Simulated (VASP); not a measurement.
# FeCo (Pm-3m) in VASP: notebook

The runs below take FeCo through single point, with LDA, PBEsol.

All numbers are computed with VASP 6.6.1; they aren't measurements. Logs are shortened: lines on timing, memory, paths and dates and some standing lists are left out, and cuts for length are marked.

## 1. The cell of the first run

The structure is cubic, space group Pm-3m (No. 221). Conventional cell: a = 2.857 Å, b = 2.857 Å, c = 2.857 Å, α = 90.00°, β = 90.00°, γ = 90.00°. Fe (site symmetry m-3m) has 8 Co at 2.47 Å and 6 Fe at 2.86 Å within 3.3 Å. Co (site symmetry m-3m) has 8 Fe at 2.47 Å and 6 Co at 2.86 Å within 3.3 Å.

## 2. Single point, LDA, collinear spin, ferromagnetic start

INCAR reads:

```
PREC = Accurate
ENCUT = 520
EDIFF = 1E-6
ISMEAR = -1
SIGMA = 0.1
LREAL = False
LASPH = True
NELM = 150
ALGO = Normal
ISIF = 2
LWAVE = False
LCHARG = True
ISPIN = 2
MAGMOM = 2.8 1.8
LORBIT = 11
LMAXMIX = 4
GGA = CA
LELF = True
LVHAR = True
NBANDS = 20
```

KPOINTS reads:

```
regular mesh
0
Gamma
  12 12 12
```

POSCAR reads:

```
FeCo
1.0
    2.8570000000      0.0000000000      0.0000000000
    0.0000000000      2.8570000000      0.0000000000
    0.0000000000      0.0000000000      2.8570000000
Fe Co
1 1
Direct
    0.5000000000      0.5000000000      0.5000000000
    0.0000000000      0.0000000000      0.0000000000
```

Potentials or basis: VASP PAW LDA potentials, release 64 (Fe, Co).

Started as:

```
> cat potpaw_LDA.64/Fe/POTCAR potpaw_LDA.64/Co/POTCAR > POTCAR
> mpirun -np 1 vasp_std > vasp.out
```

OUTCAR:

```text
PREC = Accurate
   ENCUT = 520
   EDIFF = 1E-6
   ISMEAR = -1
   LREAL = False
   LASPH = True
   NELM = 150
   ISIF = 2
   ISPIN = 2
   LORBIT = 11
   GGA = CA

 ion  position               nearest neighbor table
   1  0.500  0.500  0.500-   2 2.47   2 2.47   2 2.47   2 2.47   2 2.47   2 2.47   2 2.47   2 2.47

   2  0.000  0.000  0.000-   1 2.47   1 2.47   1 2.47   1 2.47   1 2.47   1 2.47   1 2.47   1 2.47

  LATTYP: Found a simple cubic cell.
 ALAT       =     2.8570000000

  Lattice vectors:

 A1 = (   2.8570000000,   0.0000000000,   0.0000000000)
 A2 = (   0.0000000000,   2.8570000000,   0.0000000000)
 A3 = (   0.0000000000,   0.0000000000,   2.8570000000)

Analysis of symmetry for initial positions (statically):
=====================================================================
 Subroutine PRICEL returns:
 Original cell was already a primitive cell.

 Routine SETGRP: Setting up the symmetry group for a
 simple cubic supercell.

 Subroutine GETGRP returns: Found 48 space group operations
 (whereof 48 operations were pure point group operations)
 out of a pool of 48 trial point group operations.

The static configuration has the point symmetry O_h .

Analysis of symmetry for dynamics (positions and initial velocities):
=====================================================================
 Subroutine PRICEL returns:
 Original cell was already a primitive cell.

 Routine SETGRP: Setting up the symmetry group for a
 simple cubic supercell.

 Subroutine GETGRP returns: Found 48 space group operations
 (whereof 48 operations were pure point group operations)
 out of a pool of 48 trial point group operations.

The dynamic configuration has the point symmetry O_h .

Analysis of structural, dynamic, and magnetic symmetry:
=====================================================================
 Subroutine PRICEL returns:
 Original cell was already a primitive cell.

 Routine SETGRP: Setting up the symmetry group for a
 simple cubic supercell.

 Subroutine GETGRP returns: Found 48 space group operations
 (whereof 48 operations were pure point group operations)
 out of a pool of 48 trial point group operations.

The overall configuration has the point symmetry O_h .

 Subroutine INISYM returns: Found 48 space group operations
 (whereof 48 operations are pure point group operations),
 and found     1 'primitive' translations

----------------------------------------------------------------------------------------

                                     Primitive cell

  volume of cell :      23.3201

  direct lattice vectors                    reciprocal lattice vectors
     2.857000000  0.000000000  0.000000000     0.350017501  0.000000000  0.000000000
     0.000000000  2.857000000  0.000000000     0.000000000  0.350017501  0.000000000
     0.000000000  0.000000000  2.857000000     0.000000000  0.000000000  0.350017501

  length of vectors
     2.857000000  2.857000000  2.857000000     0.350017501  0.350017501  0.350017501

  position of ions in fractional coordinates (direct lattice)
     0.500000000  0.500000000  0.500000000
     0.000000000  0.000000000  0.000000000

  ion indices of the primitive-cell ions
   primitive index   ion index
                 1           1
                 2           2

----------------------------------------------------------------------------------------

 KPOINTS: regular mesh

Automatic generation of k-mesh.
 Grid dimensions read from file:
 generate k-points for:   12   12   12

 Generating k-lattice:

  Cartesian coordinates                     Fractional coordinates (reciprocal lattice)
     0.029168125  0.000000000  0.000000000     0.083333333  0.000000000  0.000000000
     0.000000000  0.029168125  0.000000000     0.000000000  0.083333333  0.000000000
     0.000000000  0.000000000  0.029168125     0.000000000  0.000000000  0.083333333

  Length of vectors
     0.029168125  0.029168125  0.029168125

  Shift w.r.t. Gamma in fractional coordinates (k-lattice)
     0.000000000  0.000000000  0.000000000

 Subroutine IBZKPT returns following result:
 ===========================================

 Found     84 irreducible k-points:

 Following reciprocal coordinates:
            Coordinates               Weight
  0.000000  0.000000  0.000000      1.000000
  0.083333  0.000000  0.000000      6.000000
  0.166667  0.000000  0.000000      6.000000
  0.250000  0.000000  0.000000      6.000000
  0.333333  0.000000  0.000000      6.000000
  0.416667  0.000000  0.000000      6.000000
[... 16 lines left out ...]
  0.333333  0.333333  0.000000     12.000000
  0.416667  0.333333  0.000000     24.000000
 [... further k-points ...]
   k-points           NKPTS =     84   k-points in BZ     NKDIM =     84   number of bands    NBANDS=     20
   number of dos      NEDOS =    301   number of ions     NIONS =      2
   total plane-waves  NPLWV =  13824
   dimension x,y,z NGX =    24 NGY =   24 NGZ =   24
   dimension x,y,z NGXF=    48 NGYF=   48 NGZF=   48
   ions per type =               1   1
   NGX,Y,Z   is equivalent  to a cutoff of  13.97, 13.97, 13.97 a.u.
   NGXF,Y,Z  is equivalent  to a cutoff of  27.93, 27.93, 27.93 a.u.
 SYSTEM =  unknown system
   PREC   = accura    normal or accurate (medium, high low for compatibility)
   ISTART =      0    job   : 0-new  1-cont  2-samecut
   ICHARG =      2    charge: 1-file 2-atom 10-const
   ISPIN  =      2    spin polarized calculation?
   LNONCOLLINEAR =      F non collinear calculations
   LSORBIT =      F    spin-orbit coupling
   LASPH  =      T    aspherical Exc in radial PAW
   ENCUT  =  520.0 eV  38.22 Ry    6.18 a.u.   5.31  5.31  5.31*2*pi/ulx,y,z
   NELM   =    150;   NELMIN=  2; NELMDL= -5     # of ELM steps
   EDIFF  = 0.1E-05   stopping-criterion for ELM
   LREAL  =      F    real-space projection
   EDIFFG = 0.1E-04   stopping-criterion for IOM
   NSW    =      0    number of steps for IOM
   IBRION =     -1    ionic relax: 0-MD 1-quasi-New 2-CG
   NFREE  =      0    steps in history (QN), initial steepest desc. (CG)
   ISIF   =      2    stress and relaxation
   ISYM   =      2    0-nonsym 1-usesym 2-fastsym
   POTIM  = 0.5000    time-step for ionic-motion
   TEBEG  =    0.0;   TEEND  =   0.0 temperature during run
   PSTRESS=    0.0 pullay stress
   NELECT =      17.0000    total number of electrons
   NUPDOWN=      -1.0000    fix difference up-down
   EMIN   =  10.00;   EMAX   =-10.00  energy-range for DOS
   EFERMI =   0.00;   METHOD = LEGACY
   ISMEAR =    -1;   SIGMA  =   0.10  broadening in eV -4-tet -1-fermi 0-gaus
   EFERMI_NEDOS =   21; number of points for ismear=-14 and -15
   IALGO  =     38    algorithm
   IMIX   =      4    mixing-type and parameters
     AMIX     =   0.40;   BMIX     =  1.00
     AMIX_MAG =   1.60;   BMIX_MAG =  1.00
  volume/ion in A,a.u.               =      11.66        78.69
  Fermi-wavevector in a.u.,A,eV,Ry     =   1.473378  2.784281 29.536115  2.170843
  Thomas-Fermi vector in A             =   2.588279
   LORBIT       =     11    0 simple, 1 ext, 2 COOP (PROOUT), +10 PAW based schemes
   GGA     = CA    functional components
   LHFCALC =     F    Hartree Fock is set to
   AEXX    =    0.0000 exact exchange contribution
   IVDW    =     0    specifies the selected vdW correction
   LEPSILON=     F    determine dielectric tensor
   LRPA    =     F    only Hartree local field effects (RPA)
 spin polarized calculation
  energy-cutoff  :      520.00
  volume of cell :       23.32
 maximum number of plane-waves:       647
 NGX is ok and might be reduce to    24
   NGX = 11   NGY = 11   NGZ = 11

 number of electron      16.9999996 magnetization       4.4064604

 Free energy of the ion-electron system (eV)
  ---------------------------------------------------
  ext. energy  EPLUGINS =         0.00000000
  ---------------------------------------------------
  free energy    TOTEN  =       -17.14718775 eV

  energy without entropy =      -17.08830011  energy(sigma->0) =      -17.11774393

 E-fermi :   7.5617     XC(G=0): -13.2912

 val. band max:        7.5542785530   @ k =   0.5000   0.4167   0.0000
 cond. band min:       7.5630456698   @ k =   0.5000   0.1667   0.0000
 fundamental gap:      0.0087671168
 Fermi energy:         7.5616895760

 spin component 1

 k-point     1 :       0.0000    0.0000    0.0000
  band No.  band energies     occupation
      1      -1.3036      1.00000
      2       2.5001      1.00000
      3       2.5001      1.00000
      4       4.7198      1.00000
      5       4.7198      1.00000
      6       4.7198      1.00000
[... 12 lines left out ...]
     19      31.9425      0.00000
     20      31.9425      0.00000

 k-point     2 :       0.0833    0.0000    0.0000
  band No.  band energies     occupation
      1      -1.1638      1.00000
      2       2.5562      1.00000
      3       2.5570      1.00000
      4       4.7191      1.00000
      5       4.7191      1.00000
      6       4.7557      1.00000
[... 12 lines left out ...]
     19      31.7590      0.00000
     20      31.7590      0.00000

 k-point     3 :       0.1667    0.0000    0.0000
  band No.  band energies     occupation
      1      -0.7523      1.00000
      2       2.7068      1.00000
      3       2.7242      1.00000
      4       4.7227      1.00000
      5       4.7227      1.00000
      6       4.8615      1.00000
[... 12 lines left out ...]
     19      30.9127      0.00000
     20      30.9127      0.00000

 k-point     4 :       0.2500    0.0000    0.0000
  band No.  band energies     occupation
      1      -0.0952      1.00000
      2       2.8969      1.00000
      3       2.9918      1.00000
      4       4.7455      1.00000
      5       4.7455      1.00000
      6       5.0306      1.00000
[... 429 lines left out ...]
 k-point    23 :       0.3333    0.3333    0.0000
  band No.  band energies     occupation
      1       1.9333      1.00000
      2       2.8459      1.00000
      3       3.9765      1.00000
      4       4.3369      1.00000
      5       4.3713      1.00000
      6       5.0601      1.00000
[... 12 lines left out ...]
     19      30.2797      0.00000
     20      33.4528      0.00000

 k-point    24 :       0.4167    0.3333    0.0000
  band No.  band energies     occupation
      1       2.2227      1.00000
      2       2.6641      1.00000
      3       3.9184      1.00000
      4       4.1174      1.00000
      5       4.7718      1.00000
      6       5.3217      1.00000
[... 12 lines left out ...]
     19      30.8425      0.00000
     20      33.3779      0.00000

 [... further k-points ...]

 spin component 2

 k-point     1 :       0.0000    0.0000    0.0000
  band No.  band energies     occupation
      1      -0.9531      1.00000
      2       4.1045      1.00000
      3       4.1045      1.00000
      4       6.4944      0.99998
      5       6.4944      0.99998
      6       6.4944      0.99998
[... 12 lines left out ...]
     19      32.0832      0.00000
     20      32.0832      0.00000

 k-point     2 :       0.0833    0.0000    0.0000
  band No.  band energies     occupation
      1      -0.8126      1.00000
      2       4.1520      1.00000
      3       4.1695      1.00000
      4       6.4881      0.99998
      5       6.4881      0.99998
      6       6.5312      0.99997
[... 12 lines left out ...]
     19      31.9616      0.00000
     20      31.9616      0.00000

 k-point     3 :       0.1667    0.0000    0.0000
  band No.  band energies     occupation
      1      -0.3980      1.00000
      2       4.2690      1.00000
      3       4.3607      1.00000
      4       6.4753      0.99998
      5       6.4753      0.99998
      6       6.6383      0.99990
[... 12 lines left out ...]
     19      31.3222      0.00000
     20      31.3222      0.00000

 k-point     4 :       0.2500    0.0000    0.0000
  band No.  band energies     occupation
      1       0.2690      1.00000
      2       4.3750      1.00000
      3       4.6667      1.00000
      4       6.4714      0.99998
      5       6.4714      0.99998
      6       6.8053      0.99948
[... 429 lines left out ...]
 k-point    23 :       0.3333    0.3333    0.0000
  band No.  band energies     occupation
      1       2.6427      1.00000
      2       4.2340      1.00000
      3       5.6585      1.00000
      4       5.8435      1.00000
      5       6.0497      1.00000
      6       6.3017      1.00000
[... 12 lines left out ...]
     19      30.9566      0.00000
     20      33.8933      0.00000

 k-point    24 :       0.4167    0.3333    0.0000
  band No.  band energies     occupation
      1       3.1730      1.00000
      2       3.9547      1.00000
      3       5.5895      1.00000
      4       5.7887      1.00000
      5       6.2408      1.00000
      6       6.5353      0.99997
[... 12 lines left out ...]
     19      31.5331      0.00000
     20      34.0567      0.00000

 [... further k-points ...]

------------------------ aborting loop because EDIFF is reached ----------------------------------------

  FORCE on cell =-STRESS in cart. coord.  units (eV):
  Direction    XX          YY          ZZ          XY          YZ          ZX
  --------------------------------------------------------------------------------------
  -------------------------------------------------------------------------------------
  Total       -2.8730260     -2.8730260     -2.8730260      0.0000000     -0.0000000     -0.0000000
  in kB     -197.3873937   -197.3873937   -197.3873937      0.0000000     -0.0000000     -0.0000000
  external PRESSURE =    -197.3873937 kB  Pullay stress =       0.0000000 kB

 VOLUME and BASIS-vectors are now :
 -----------------------------------------------------------------------------
  energy-cutoff  :      520.00
  volume of cell :       23.32
      direct lattice vectors                 reciprocal lattice vectors
     2.857000000  0.000000000  0.000000000     0.350017501  0.000000000  0.000000000
     0.000000000  2.857000000  0.000000000     0.000000000  0.350017501  0.000000000
     0.000000000  0.000000000  2.857000000     0.000000000  0.000000000  0.350017501

 POSITION                                       TOTAL-FORCE (eV/Angst)
 -----------------------------------------------------------------------------------
      1.42850      1.42850      1.42850         0.000000      0.000000      0.000000
      0.00000      0.00000      0.00000         0.000000      0.000000      0.000000
 -----------------------------------------------------------------------------------
    total drift:                                0.000000      0.000000     -0.000000

  FREE ENERGIE OF THE ION-ELECTRON SYSTEM (eV)
  ---------------------------------------------------
  free  energy   TOTEN  =       -17.1471877501 eV

  energy  without entropy=      -17.0883001058  energy(sigma->0) =      -17.11774393

 total charge

# of ion       s       p       d       tot
------------------------------------------
    1        0.467   0.504   6.174   7.145
    2        0.478   0.488   7.256   8.222
--------------------------------------------------
tot          0.945   0.993  13.430  15.368

 magnetization (x)

# of ion       s       p       d       tot
------------------------------------------
    1       -0.002  -0.029   2.701   2.670
    2       -0.008  -0.033   1.753   1.712
--------------------------------------------------
tot         -0.010  -0.062   4.453   4.382
```

It took 3.2 min on 1 thread of Intel Xeon 8259CL, shared host; peak memory 0.18 GiB.

Results:

| Property | Result |
| --- | --- |
| Free energy | -17.1472 eV |
| Pressure | -19.7 GPa |
| Net moment | 4.41 μB per cell |
| Site moments | Fe +2.67; Co +1.71 μB |
| Valence electrons inside the program's atomic spheres | Fe 7.14; Co 8.22 |

Caveat: the cell stands under tension.

## 3. Single point, PBEsol, collinear spin, antiferromagnetic start

INCAR reads:

```
SYSTEM = FeCo
  PREC = Accurate
  ENCUT = 520
  EDIFF = 1E-6
  ISMEAR = -1
  SIGMA = 0.1
  LREAL = .FALSE.
  LASPH = .TRUE.
  NELM = 150
  ALGO = Normal
  ISIF = 2
  LWAVE = .FALSE.
  LCHARG = .TRUE.
  ISPIN = 2
  MAGMOM = 2.8 -2.8 2 -2
  LORBIT = 11
  LMAXMIX = 4
  GGA = PS
  LELF = .TRUE.
  LVHAR = .TRUE.
  NBANDS = 29
```

KPOINTS reads:

```
regular mesh
0
G
  12 12 6
  0 0 0
```

POSCAR reads:

```
FeCo
1.0
    2.8570000000      0.0000000000      0.0000000000
    0.0000000000      2.8570000000      0.0000000000
    0.0000000000      0.0000000000      5.7140000000
Fe Co
2 2
Direct
    0.5000000000      0.5000000000      0.2500000000
    0.5000000000      0.5000000000      0.7500000000
    0.0000000000      0.0000000000      0.0000000000
    0.0000000000      0.0000000000      0.5000000000
```

Potentials or basis: VASP PAW PBE potentials, release 64 (Fe, Co).

Started as:

```
> cat potpaw_PBE.64/Fe/POTCAR potpaw_PBE.64/Co/POTCAR > POTCAR
> mpirun -np 1 vasp_std > vasp.out
```

OUTCAR:

```text
SYSTEM = FeCo
   PREC = Accurate
   ENCUT = 520
   EDIFF = 1E-6
   ISMEAR = -1
   LREAL = .FALSE.
   LASPH = .TRUE.
   NELM = 150
   ISIF = 2
   ISPIN = 2
   LORBIT = 11
   GGA = PS

 ion  position               nearest neighbor table
   1  0.500  0.500  0.250-   3 2.47   4 2.47   3 2.47   4 2.47   3 2.47   4 2.47   3 2.47   4 2.47
                             2 2.86   2 2.86
   2  0.500  0.500  0.750-   3 2.47   4 2.47   3 2.47   4 2.47   3 2.47   4 2.47   3 2.47   4 2.47
                             1 2.86   1 2.86
   3  0.000  0.000  0.000-   1 2.47   2 2.47   1 2.47   2 2.47   1 2.47   2 2.47   1 2.47   2 2.47
                             4 2.86   4 2.86
   4  0.000  0.000  0.500-   1 2.47   2 2.47   1 2.47   2 2.47   1 2.47   2 2.47   1 2.47   2 2.47
                             3 2.86   3 2.86
[... 1799 lines left out ...]
     0.000000000  0.000000000  5.714000000     0.000000000  0.000000000  0.175008750

 POSITION                                       TOTAL-FORCE (eV/Angst)
 -----------------------------------------------------------------------------------
      1.42850      1.42850      1.42850        -0.000000     -0.000000     -0.565831
      1.42850      1.42850      4.28550         0.000000      0.000000     -0.565831
      0.00000      0.00000      0.00000        -0.000000      0.000000      0.565831
      0.00000      0.00000      2.85700        -0.000000      0.000000      0.565831
 -----------------------------------------------------------------------------------
    total drift:                                0.000000     -0.000000     -0.000255

  FREE ENERGIE OF THE ION-ELECTRON SYSTEM (eV)
  ---------------------------------------------------
  free  energy   TOTEN  =       -32.4721548713 eV

  energy  without entropy=      -32.3083925802  energy(sigma->0) =      -32.39027373

 total charge

# of ion       s       p       d       tot
------------------------------------------
    1        0.479   0.516   6.108   7.104
    2        0.479   0.516   6.108   7.104
    3        0.471   0.490   7.286   8.247
    4        0.471   0.490   7.286   8.247
--------------------------------------------------
tot          1.900   2.013  26.788  30.700

 magnetization (x)

# of ion       s       p       d       tot
------------------------------------------
    1        0.020   0.005   2.779   2.803
    2       -0.020  -0.005  -2.779  -2.803
    3        0.007  -0.003   0.864   0.867
    4       -0.007   0.003  -0.864  -0.867
--------------------------------------------------
tot          0.000   0.000  -0.000  -0.000
```

stdout:

```text
POSCAR found type information on POSCAR FeCo
 POSCAR found :  2 types and       4 ions
 scaLAPACK will be used
 -----------------------------------------------------------------------------
|                                                                             |
|                                                                             |
|     You enforced a specific xc type in the INCAR file but a different       |
|     I HOPE YOU KNOW WHAT YOU ARE DOING!                                     |
|                                                                             |
 -----------------------------------------------------------------------------

 LDA part: xc-table for (Slater+PW92), standard interpolation
 POSCAR, INCAR and KPOINTS ok, starting setup
 FFT: planning ... GRIDC
 FFT: planning ... GRID_SOFT
 FFT: planning ... GRID
 WAVECAR not read
 entering main loop
```

Run time: 17 min. Hardware: 1 thread of Intel Xeon 8259CL, shared host; peak memory 0.35 GiB.

What came out:

| Quantity | Value |
| --- | --- |
| Free energy | -32.4722 eV |
| Pressure | -13.7 GPa |
| Band gap on the k mesh | zero (filled and empty bands overlap) |
| Net moment | 0.00 μB per cell |
| Site moments | Fe +2.80, -2.80; Co +0.87, -0.87 μB |
| Valence electrons inside the program's atomic spheres | Fe 7.10; Co 8.25 |

Caveat: the cell stands under tension; the PAW data sets were made with another functional, which shifts forces and pressure a little.
